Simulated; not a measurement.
# Nb2CS2: energy against total moment

Aim: map the free energy of Nb2CS2 against its total moment. A free run comes first, then runs with N↑ − N↓ held fixed. System: Nb2CS2, the deposited crystal structure (space group P-3m1); the cell holds 5 atoms. Source: COD entry 1532142.

Computed with an electronic-structure code (DFT PBE+U, PAW, plane waves, scalar-relativistic; U − J = 3.1 eV on Nb d, unless a step's input says otherwise).

### Step 1. The system as given

The structure is trigonal, space group P-3m1 (No. 164). Conventional cell: a = 3.269 Å, b = 3.269 Å, c = 8.547 Å, α = 90.00°, β = 90.00°, γ = 120.00°. Around Nb (site symmetry 3m) lie 3 C at 2.24 Å and 3 S at 2.50 Å. S (site symmetry 3m) has 3 Nb at 2.50 Å in its first shell of neighbours. Around C (site symmetry -3m) lie 6 Nb at 2.24 Å.

Coordinates:

```
CELL_PARAMETERS angstrom
3.26900 0.00000 0.00000
-1.63450 2.83104 0.00000
0.00000 0.00000 8.54700
ATOMIC_POSITIONS crystal
Nb 0.33333 0.66667 0.14100
Nb 0.66667 0.33333 0.85900
S 0.33333 0.66667 0.66700
S 0.66667 0.33333 0.33300
C 0.00000 0.00000 0.00000
```

Labels such as C5 number the atoms in the order of the input file.

Each fixed run starts with its moment spread in parallel over the d and f atoms; the search for lower states is off.

Site moments are integrals over atomic spheres and don't add up to the total.

### Step 2. Parallel moments, free total moment

Contents of input.yaml:

```yaml
crystal:
  lattice:
    - [3.26900128, 0.0, 0.0]
    - [-1.63450064, 2.83103815, 0.0]
    - [0.0, 0.0, 8.547]
  atoms:
    - { symbol: Nb, position: [0.33333333, 0.66666667, 0.141], spin: 1.0 }
    - { symbol: Nb, position: [0.66666667, 0.33333333, 0.859], spin: 1.0 }
    - { symbol: S, position: [0.33333333, 0.66666667, 0.667] }
    - { symbol: S, position: [0.66666667, 0.33333333, 0.333] }
    - { symbol: C, position: [0.0, 0.0, 0.0] }
magnetization:
  spin_polarized: true
hamiltonian:
  xc: pbe
  pseudopotentials: { kind: paw }
  hubbard: { sites: [{ species: Nb, l: d, u_eff: 3.1 }] }
basis:
  ecutwfc: 420
kpoints:
  mp_grid: { grid: [8, 8, 3] }
scf:
  occupations: { method: fermi_dirac, width: 0.05 }
  lower_state_search: "off"
output:
  forces: true
  stress: true
  write_density: true
  write_potential: true
  elf: true
  volumetric_format: npy
```

Started as:

```console
> dft run input.yaml --threads 2 --pin off --max-ram 5120MiB --backend cpu --events-out ev --progress --plain --runs-dir out
```

The program printed:

```text
Nb: projections on atomic orbitals take those of the free atom [Ar 3d10] 4s2 4p6 4d4 5s1, of charge +0.00 (hamiltonian.pseudopotentials.projection_atoms); the dataset's partial waves leave at most 4.9e-6 of an orbital's norm unspanned inside its sphere
S: projections on atomic orbitals take those of the free atom [Ne] 3s2 3p4, of charge +0.00 (hamiltonian.pseudopotentials.projection_atoms); the dataset's partial waves leave at most 1.6e-7 of an orbital's norm unspanned inside its sphere
C: projections on atomic orbitals take those of the free atom [He] 2s2 2p2, of charge +0.00 (hamiltonian.pseudopotentials.projection_atoms); the dataset's partial waves leave at most 3.7e-9 of an orbital's norm unspanned inside its sphere
Engine: dft, aarch64-unknown-linux-gnu
Pseudopotentials: kind: paw
Pseudopotential: Nb, paw, valence charge 13, recommended cutoff 420 eV (normal), Nb.paw
Pseudopotential: S, paw, valence charge 6, recommended cutoff 420 eV (normal), S.paw
Pseudopotential: C, paw, valence charge 4, recommended cutoff 420 eV (normal), C.paw
Functional definition: PBE
  parameter kappa = 0.804
  parameter beta = 0.06672455060314922
  exchange = pbe_x(kappa = kappa, mu = beta*pi^2/3)
  correlation = pbe_c(beta = beta)
Crystal: 5 atoms, lattice volume = 79.100 Å³
Basis set: ecut = 420 eV, 1565 PW (Γ), exchange–correlation on 48×48×120 points (8 copies of the dense FFT grid, shifted against one another)
Bands: 27, of which v1, the nominal top of the filled ones, is band 21 counted from 1 (20 counted from 0)
Symmetry: 12 space group operations
Space group: P-3m1 (ITA 164), of the structure as read, at distance tolerance 4.3e-5 Å
Magnetic group: BNS 164.85 (UNI 1315), of the structure as read, at distance tolerance 4.3e-5 Å
k-points: 25 of 192
Non-local potential: Nb, projectors of the file, l = 0: 3, l = 1: 2, l = 2: 2, l = 3: 1
Non-local potential: S, projectors of the file, l = 0: 2, l = 1: 2, l = 2: 2
Non-local potential: C, projectors of the file, l = 0: 2, l = 1: 2, l = 2: 1
PAW form: soft (Blöchl's): semilocal exchange-correlation on the pseudo side does not see the compensation charge
PAW one-centre angular grid: Nb, 590 points (default); XC on 64 Gauss nodes
PAW one-centre angular grid: S, 110 points (default); XC on 64 Gauss nodes
PAW one-centre angular grid: C, 110 points (default); XC on 64 Gauss nodes
Initial density: superposition of atomic densities (chi_scale 0.1, normalization cell, long waves kept whole (reshape's long-wave potential 1.05 eV rms))
Starting moments: Σ|m| = 2 μB on 2 of 5 sites
Initial wavefunctions: pseudopotential atomic-orbital guess
Functional: x = pbe(κ = 0.804, μ = 0.2195149727645171), c = pbe(β = 0.06672455060314922)
SCF iter   1: F=—  HF=-11167.042763 eV  |F-HF|=—  |Δ(HF+E_count)|=         —  Δρ=7.57e-2 (↑7.57e-2 ↓7.33e-2)  dr2=8.95e1  dr2_m=4.58e-1  M=0.479 μB ∫|m|=0.975 μB  β_m=0.30  ethr=3.10e-3  ⟨swp⟩=7.2  Hψ=6755  notcnv=0
preconditioner: auto → Kerker (q_TF=auto, 2.455 Å⁻¹)  [metal: Δε(μ)=0.022 eV  Ē_g=7.977 eV  σ=0.050 eV  W_gap=0.11  n_scr=24 (ndim 8)  ℏωp=21.3 eV  f_vac=0.001  D(μ)=2.28/eV (n_scr^D=12)]
spin=Collinear: Kerker preconditioning applied to the charge; magnetization (m = ρ↑ − ρ↓) channel mixes plain (no charge-response kernel on spin).
SCF iter   2: F=—  HF=-11161.371970 eV  |F-HF|=—  |Δ(HF+E_count)|=    5.67e0  Δρ=4.55e-2 (↑4.55e-2 ↓4.33e-2)  dr2=3.78e1  dr2_m=2.63e-1  M=0.395 μB ∫|m|=0.840 μB  β_m=0.30  ethr=3.10e-3  ⟨swp⟩=3.0  Hψ=2915  notcnv=0  defer=14
SCF iter   3: F=—  HF=-11157.540382 eV  |F-HF|=—  |Δ(HF+E_count)|=    3.83e0  Δρ=2.45e-2 (↑2.44e-2 ↓2.45e-2)  dr2=5.17e0  dr2_m=1.47e-1  M=0.324 μB ∫|m|=0.747 μB  β_m=0.30  ethr=3.10e-3  ⟨swp⟩=3.6  Hψ=3331  notcnv=0  defer=20
SCF iter   4: F=—  HF=-11156.805555 eV  |F-HF|=—  |Δ(HF+E_count)|=   7.35e-1  Δρ=1.67e-2 (↑1.60e-2 ↓1.67e-2)  dr2=8.73e-1  dr2_m=8.72e-2  M=0.253 μB ∫|m|=0.638 μB  β_m=0.30  ethr=3.10e-3  ⟨swp⟩=3.1  Hψ=2579  notcnv=0  defer=28
SCF iter   5: F=—  HF=-11156.636570 eV  |F-HF|=—  |Δ(HF+E_count)|=   1.69e-1  Δρ=1.04e-2 (↑1.04e-2 ↓1.04e-2)  dr2=1.57e-1  dr2_m=5.14e-2  M=0.220 μB ∫|m|=0.550 μB  β_m=0.30  ethr=2.08e-3  ⟨swp⟩=2.0  Hψ=2146  notcnv=0  defer=28
SCF iter   6: F=—  HF=-11156.654747 eV  |F-HF|=—  |Δ(HF+E_count)|=   1.82e-2  Δρ=7.59e-3 (↑5.88e-3 ↓7.59e-3)  dr2=5.76e-2  dr2_m=3.04e-2  M=0.195 μB ∫|m|=0.482 μB  β_m=0.30  ethr=3.73e-4  ⟨swp⟩=2.0  Hψ=2269  notcnv=0  defer=28
SCF iter   7: F=—  HF=-11156.670582 eV  |F-HF|=—  |Δ(HF+E_count)|=   1.58e-2  Δρ=5.87e-3 (↑4.76e-3 ↓5.87e-3)  dr2=1.98e-2  dr2_m=1.87e-2  M=0.174 μB ∫|m|=0.420 μB  β_m=0.30  ethr=1.37e-4  ⟨swp⟩=1.4  Hψ=1409  notcnv=0  defer=28
Mixer restart at iter 7: flushing history
spin-set hold released at iteration 7 (site moments contracting): the magnetisation degrees of freedom join the quasi-Newton model from the next iteration; the mixer history was flushed
SCF iter   8: F=—  HF=-11156.681699 eV  |F-HF|=—  |Δ(HF+E_count)|=   1.11e-2  Δρ=4.41e-3 (↑3.98e-3 ↓4.41e-3)  dr2=8.61e-3  dr2_m=1.18e-2  M=0.155 μB ∫|m|=0.367 μB  β_m=0.65  ethr=4.71e-5  ⟨swp⟩=1.3  Hψ=1377  notcnv=0  defer=28
SCF iter   9: F=—  HF=-11156.706377 eV  |F-HF|=—  |Δ(HF+E_count)|=   2.47e-2  Δρ=1.30e-3 (↑1.12e-3 ↓1.30e-3)  dr2=9.17e-4  dr2_m=9.80e-4  M=0.071 μB ∫|m|=0.162 μB  β_m=0.78  ethr=2.05e-5  ⟨swp⟩=2.2  Hψ=2232  notcnv=0  defer=28
SCF iter  10: F=—  HF=-11156.710002 eV  |F-HF|=—  |Δ(HF+E_count)|=   3.63e-3  Δρ=5.37e-4 (↑4.81e-4 ↓5.37e-4)  dr2=3.52e-4  dr2_m=1.72e-4  M=0.032 μB ∫|m|=0.071 μB  β_m=0.89  ethr=2.18e-6  ⟨swp⟩=3.1  Hψ=2920  notcnv=0  defer=27
SCF iter  11: F=—  HF=-11156.710852 eV  |F-HF|=—  |Δ(HF+E_count)|=   8.50e-4  Δρ=1.69e-4 (↑6.98e-5 ↓1.69e-4)  dr2=7.80e-5  dr2_m=7.27e-6  M=0.008 μB ∫|m|=0.013 μB  β_m=0.94  ethr=8.39e-7  ⟨swp⟩=2.5  Hψ=2609  notcnv=0  defer=27
SCF iter  12: F=—  HF=-11156.710883 eV  |F-HF|=—  |Δ(HF+E_count)|=   3.07e-5  Δρ=3.87e-5 (↑3.43e-5 ↓3.87e-5)  dr2=1.69e-5  dr2_m=2.41e-7  M=0.001 μB ∫|m|=0.002 μB  β_m=0.95  ethr=1.86e-7  ⟨swp⟩=2.1  Hψ=2045  notcnv=0  defer=27
SCF iter  13: F=—  HF=-11156.710882 eV  |F-HF|=—  |Δ(HF+E_count)|=   1.01e-6  Δρ=1.48e-5 (↑1.48e-5 ↓8.59e-6)  dr2=1.49e-6  dr2_m=3.25e-8  M=0.000 μB ∫|m|=0.000 μB  β_m=0.97  ethr=4.02e-8  ⟨swp⟩=2.0  Hψ=1856  notcnv=0  defer=27
SCF iter  14: F=—  HF=-11156.710882 eV  |F-HF|=—  |Δ(HF+E_count)|=   5.38e-8  Δρ=3.69e-6 (↑3.60e-6 ↓3.69e-6)  dr2=1.36e-7  dr2_m=4.06e-9  M=-0.000 μB ∫|m|=0.000 μB  β_m=0.99  ethr=3.54e-9  ⟨swp⟩=2.2  Hψ=1922  notcnv=0  defer=27
iter 15 did not close the SCF: its close was put off for a magnetic moment that had not settled (scf_convergence_deferred on its scf_iter line)
SCF iter  15: F=-11156.710882 eV  HF=-11156.710882 eV  |F-HF|=3.46e-9  |Δ(HF+E_count)|=   2.19e-8  Δρ=1.13e-6 (↑1.13e-6 ↓1.06e-6)  dr2=6.09e-9  dr2_m=3.29e-10  M=-0.000 μB ∫|m|=0.000 μB  β_m=0.99  ethr=2.38e-10  ⟨swp⟩=12.9  Hψ=10146  notcnv=0
iter 16 did not close the SCF: its close was put off for a magnetic moment that had not settled (scf_convergence_deferred on its scf_iter line)
SCF iter  16: F=-11156.710882 eV  HF=-11156.710882 eV  |F-HF|=5.68e-10  |Δ(HF+E_count)|=   6.53e-9  Δρ=4.92e-7 (↑4.92e-7 ↓3.73e-7)  dr2=1.45e-9  dr2_m=5.51e-11  M=-0.000 μB ∫|m|=0.000 μB  β_m=1.00  ethr=1.45e-11  ⟨swp⟩=5.5  Hψ=7428  notcnv=0
SCF iter  17: F=-11156.710882 eV  HF=-11156.710882 eV  |F-HF|=9.09e-12  |Δ(HF+E_count)|=  4.98e-10  Δρ=1.60e-7 (↑1.48e-7 ↓1.60e-7)  dr2=7.91e-11  dr2_m=8.21e-12  M=-0.000 μB ∫|m|=0.000 μB  ethr=3.45e-12  ⟨swp⟩=5.1  Hψ=7061  notcnv=0
WARN: the starting moments were not kept: the SCF closed with an absolute magnetisation of 1.1e-5 μB, where they sum to 2 μB in size (2 sites). That is at most 0.1 of that sum. Measured as dr2_m measures the in/out step, that magnetisation stands 1.1e-11 eV from none, at or under the dr2_threshold of 1.0e-7 eV: it is no larger than a step whose dr2_m would equal this threshold. The system may hold no moment; this SCF shows only that its start led to no more than that. To try another start: raise the starting moments (crystal.atoms[].spin, magnetization.per_species, magnetization.initial_magnetization, or on a non-collinear deck that types none of these the spinor_matrix: blocks that start its atoms; where the total moment is fixed, keep their sum and leave initial_magnetization as it is; typed ones take the place of any that the run laid by itself, positive ones on a crystal's lanthanoids without a Hubbard term where scf.initial_density.shell_occupations: [] is typed) or, if the notice of its spin-set hold's release reads "site moments contracting" or "site moments show no strong build", lengthen the hold (scf.mixing.spin_hold: { on: { confirm: 4 } }). Each may lead to a state that holds a moment. A second SCF, from the converged charge density, with the starting moments and any scf.initial_density.shell_occupations laid on it anew, would have followed, and was not run: the deck does not ask for one (magnetization.retry_lost_moments is false, the default). To let it run, set magnetization.retry_lost_moments: true and run the deck again, where that key's refused combinations let it; where memory then withholds it, that run's warning says so.
the last iteration of the SCF fills more bands at one k-point than at another: 20 at σ=↑ k=21 and 23 at σ=↑ k=0; 20 at σ=↓ k=21 and 23 at σ=↓ k=0 (a band counts as filled where it holds over half of its capacity, the bands of one level by their mean; [...]
SCF 1 converged in 17 iterations: F = -11156.710882 eV  dr2 = 7.91e-11
SCF converged after 17 iterations
Magnetization: -0.0000 μB (21.0000 up, 21.0000 down)
Absolute magnetization: 0.0000 μB (∫|ρ↑−ρ↓|, with the PAW one-centre terms)
Spin contamination: 0.0000 ħ² per cell (⟨S²⟩ above its minimum at these occupations)
Per-site moments (μB) at R_I (Å): [(-2.5277919415388473e-6, 0.923710302668482), (-2.5277919416999906e-6, 0.923710302668482), (3.611767457834753e-7, 1.031669252960231), (3.6117674563581147e-7, 1.031669252960231), (4.135418648423844e-7, 0.923710302668482)]
Free energy (F): -11156.710882 eV
Harris-Foulkes:  -11156.710882 eV  (|F-HF|=9.09e-12)
Internal energy: -11156.696789 eV  (E = F + TS)
E sigma→0 (E₀):  -11156.703835 eV
Entropy (-TS):   -0.014092 eV (-2.818 meV/atom)
Fermi energy:    12.658499 eV
--- Per-component energies (eV) ---
  E_band       = -219.820973
  E_kinetic    = 1091.252793
  E_local      = -3208.706023  (includes V_loc(G=0)·N_el)
  E_nonlocal   = 318.152266
  E_hartree    = 1234.362467
  E_xc         = -595.550390
  E_vxc        = -663.289190  (∫ρ·V_xc dr)
  E_hubbard    = 7.390182  (on-site DFT+U / exact-exchange correction)
  E_vhub       = 2.526555  (the Hubbard potential's part of the band-sum identity)
  E_paw        = -7444.272924  (= ΣΔE_a)
  E_vpaw       = -228.482632  (= ΣTr[D̂ρ^β])
  E_aug_tail   = 0.000027  (compensation charges beyond the density's cutoff)
  E_ewald      = -2559.325188
  E_smearing   = -0.014092  (= −TS)
  E_closure    = -0.000000  (closes the sum)
  Σ components = -11156.710882   (vs F -11156.710882, Δ=0.00e0)
--- Forces (eV/Å), atoms counted from 1 ---
  atom   1  Nb     0.00000000     0.00000000    -0.14249137
  atom   2  Nb     0.00000000    -0.00000000     0.14249137
  atom   3  S      0.00000000     0.00000000     0.17431698
  atom   4  S     -0.00000000    -0.00000000    -0.17431698
  atom   5  C     -0.00000000     0.00000000     0.00000000
  max |Σ_I F_I| component: 1.85e-17 eV/Å
--- Stress (GPa, compression-positive) ---
        2.825458       0.000000      -0.000000
        0.000000       2.825458       0.000000
       -0.000000       0.000000       0.901364
  P = ⅓ Tr σ = 2.1841 GPa (21.841 kbar)
--- Band table (eV; the first three rows and the last of 50) ---
  k-point 0 ↑: bands = ["-43.3242", "-43.2427", "-19.6534", "-19.2030", "-19.2030", "-19.1615", "-19.1320", "-19.1320", "-1.4900", "-0.7108", "1.1883", "6.4422", "8.0709", "8.0709", "8.1288", "10.5505", "10.5505", "11.7275", "11.9135", "11.9135", "12.2926", "12.5702", "12.5702", "14.0259", "14.0259", "14.7758", "15.2433"]
  k-point 1 ↑: bands = ["-43.3241", "-43.2432", "-19.6533", "-19.2030", "-19.2030", "-19.1616", "-19.1320", "-19.1320", "-1.3369", "-0.9605", "1.3417", "6.0489", "8.0669", "8.0669", "9.0285", "10.5718", "10.5883", "10.5883", "11.9244", "11.9244", "12.4663", "12.4663", "12.7938", "14.0276", "14.0276", "14.7473", "15.3470"]
  k-point 2 ↑: bands = ["-43.3149", "-43.2395", "-19.6324", "-19.2969", "-19.2266", "-19.1913", "-19.1388", "-19.1385", "-1.2636", "-0.5657", "1.2254", "6.7402", "7.3239", "8.1901", "8.9268", "9.6969", "10.5283", "10.7805", "11.3524", "11.6083", "11.9596", "13.0173", "13.0491", "14.0602", "14.3959", "15.1303", "15.2434"]
  k-point 24 ↓: bands = ["-43.2383", "-43.2292", "-19.6371", "-19.5802", "-19.5080", "-19.3587", "-19.2352", "-19.1935", "0.3449", "0.4368", "1.6785", "6.8645", "7.4444", "7.9245", "8.1363", "8.4844", "8.8423", "9.1250", "9.5911", "9.8258", "12.7056", "13.8515", "14.0993", "14.8459", "15.2554", "15.4247", "16.9367"]
Occupation matrices written to <dir>
```

Run time: 6.5 s. Hardware: 2 threads of Arm Neoverse V2, shared host; peak memory 0.46 GiB.

Site moments Nb1 0.00, Nb2 0.00 μB, total 0.00 μB.

Density in a lattice plane of the grid's cell (edges 3.27 and 8.55 Å, at 0.333 of the third edge), which holds Nb and S.

Values in e/Å³, 12 rows by 6 columns:
```
0.38 0.31 0.39 2.12 4.20 2.12
0.37 0.20 0.40 3.44 4.96 3.48
0.34 0.37 0.35 0.48 0.80 0.48
0.39 0.56 0.40 0.18 0.12 0.18
0.16 0.24 0.17 0.07 0.04 0.07
0.05 0.05 0.05 0.09 0.12 0.09
0.16 0.06 0.17 0.64 1.00 0.64
0.39 0.14 0.40 1.06 0.21 1.09
0.34 0.21 0.35 0.78 1.00 0.79
0.37 0.67 0.39 0.24 0.24 0.24
0.38 0.62 0.39 0.19 0.15 0.19
0.41 0.54 0.40 0.27 0.26 0.27
```
Columns run along the first of these edges and rows up along the second, over one cell in 6 and 12 even steps from the bottom left corner. Atoms in the plane (fractional): Nb at (0.67, 0.86), S at (0.67, 0.33).

ELF in the same plane.

Ten even steps from ' ' (0.03) to '@' (0.90):
```
--****==::--++**==::
..--==::--####**%%++
....::..==%%==::##**
..----::::##%%%%##==
==**##++--::----::::
##%%%%%%**--..  ..++
##%%%%%%**--..  ::++
**%%%%##==..      --
::++++--..          
          ::====::  
::    ..++%%@@@@@@##
**..  ==%%@@@@@@@@@@
##::..**@@##..  **@@
##--::**@@%%::..**@@
==....--##%%%%##%%%%
........::++******--
..::--::....::--::..
..::::::....::::....
------------::::::--
****##**==::......--
```
Columns run along the first of these edges and rows up along the second, over one cell in 10 and 20 even steps from the bottom left corner. Atoms in the plane (fractional): Nb at (0.67, 0.86), S at (0.67, 0.33).

Both are smooth fields of the valence electrons: close to the nuclei they are not physical.

Maxima of ELF outside the ion cores: 0.93 beside S, off the lines to its neighbours, 0.9 Å from S; 0.87 on the S–Nb line, 0.8 Å from S; 0.79 in the shell around C, 0.8 Å from C.

### Step 3. Total moment fixed at 0.0 μB

Contents of input.yaml:

```yaml
crystal:
  lattice:
    - [3.26900128, 0.0, 0.0]
    - [-1.63450064, 2.83103815, 0.0]
    - [0.0, 0.0, 8.547]
  atoms:
    - { symbol: Nb, position: [0.33333333, 0.66666667, 0.141] }
    - { symbol: Nb, position: [0.66666667, 0.33333333, 0.859] }
    - { symbol: S, position: [0.33333333, 0.66666667, 0.667] }
    - { symbol: S, position: [0.66666667, 0.33333333, 0.333] }
    - { symbol: C, position: [0.0, 0.0, 0.0] }
magnetization:
  spin_polarized: true
  initial_magnetization: 0.0
  spin_locking: { lock_magnetization: hard }
hamiltonian:
  xc: pbe
  pseudopotentials: { kind: paw }
  hubbard: { sites: [{ species: Nb, l: d, u_eff: 3.1 }] }
basis:
  ecutwfc: 420
kpoints:
  mp_grid: { grid: [8, 8, 3] }
scf:
  occupations: { method: fermi_dirac, width: 0.05 }
  lower_state_search: "off"
  max_iter: 150
output:
  forces: true
  stress: true
```

Started as:

```console
> dft run input.yaml --threads 2 --pin off --max-ram 5120MiB --backend cpu --events-out ev --progress --plain --runs-dir out
```

The program printed, cut to the lines that bear on the results:

```text
Warning: output.stress: scf.convergence.dr2_threshold = 1e-7 eV (the SCF's general default) is looser than the 5e-10 eV advised for a printed stress (1e-10 eV for each atom of the cell: 5). What an SCF threshold leaves in a stress goes as its square root, and in the free energy as the [...]
[... 15 lines as in an earlier run ...]
Bands: 26, of which v1, the nominal top of the filled ones, is band 21 counted from 1 (20 counted from 0)
[... 10 lines as in an earlier run ...]
[...]
[... 2 lines as in an earlier run ...]
[...]
Fermi energy:    12.658491 (↑ 12.658491, ↓ 12.658491) eV
[...]
--- Forces (eV/Å), atoms counted from 1 ---
  atom   1  Nb     0.00000000     0.00000000    -0.14250294
  atom   2  Nb     0.00000000    -0.00000000     0.14250294
  atom   3  S      0.00000000     0.00000000     0.17432391
  atom   4  S     -0.00000000    -0.00000000    -0.17432391
  atom   5  C      0.00000000    -0.00000000     0.00000000
[...]
--- Stress (GPa, compression-positive) ---
        2.825392       0.000000      -0.000000
        0.000000       2.825392       0.000000
       -0.000000       0.000000       0.901326
  P = ⅓ Tr σ = 2.1840 GPa (21.840 kbar)
Occupation matrices written to <dir>
```

It took 2.4 s on 2 threads of Arm Neoverse V2, shared host; peak memory 0.44 GiB.

Site moments Nb1 0.00, Nb2 0.00 μB, total 0.00 μB; the free energy is that of step 2 within 0.5 meV.

### Step 4. Total moment fixed at 0.3 μB

input.yaml: that of step 3 with these lines changed.

```diff
@@ -6,4 +6,4 @@
   atoms:
-    - { symbol: Nb, position: [0.33333333, 0.66666667, 0.141] }
-    - { symbol: Nb, position: [0.66666667, 0.33333333, 0.859] }
+    - { symbol: Nb, position: [0.33333333, 0.66666667, 0.141], spin: 0.15 }
+    - { symbol: Nb, position: [0.66666667, 0.33333333, 0.859], spin: 0.15 }
     - { symbol: S, position: [0.33333333, 0.66666667, 0.667] }
@@ -13,3 +13,3 @@
   spin_polarized: true
-  initial_magnetization: 0.0
+  initial_magnetization: 0.3
   spin_locking: { lock_magnetization: hard }
```

Started as:

```console
> dft run input.yaml --threads 2 --pin off --max-ram 5120MiB --backend cpu --events-out ev --progress --plain --runs-dir out
```

The program printed, cut to the lines that bear on the results:

```text
[... 29 lines as in an earlier run ...]
Starting moments: Σ|m| = 0.3 μB on 2 of 5 sites
[... 2 lines as in an earlier run ...]
SCF iter   1: F=—  HF=-11167.426875 eV  |F-HF|=—  |Δ(HF+E_count)|=         —  Δρ=7.02e-2 (↑7.02e-2 ↓7.02e-2)  dr2=8.94e1  dr2_m=6.68e-3  M=0.300 μB ∫|m|=0.300 μB  β_m=0.30  ethr=3.10e-3  ⟨swp⟩=7.2  Hψ=6786  notcnv=0
[...]
[... 1 line as in an earlier run ...]
[...]
  atom   2  Nb     0.00000000    -0.00000000     0.14238636
  atom   3  S      0.00000000     0.00000000     0.16932316
  atom   4  S     -0.00000000    -0.00000000    -0.16932316
  atom   5  C      0.00000000     0.00000000     0.00000000
[...]
--- Stress (GPa, compression-positive) ---
        2.802466       0.000000      -0.000000
        0.000000       2.802466       0.000000
       -0.000000      -0.000000       1.148272
  P = ⅓ Tr σ = 2.2511 GPa (22.511 kbar)
Occupation matrices written to <dir>
```

Wall time 3.9 s (2 threads of Arm Neoverse V2, shared host); peak memory 0.45 GiB.

Moments: Nb1 0.06, Nb2 0.06 μB; total 0.30 μB per cell; the free energy is 20 meV per cell above that of step 2.

(Continued in part 2 of 2.)
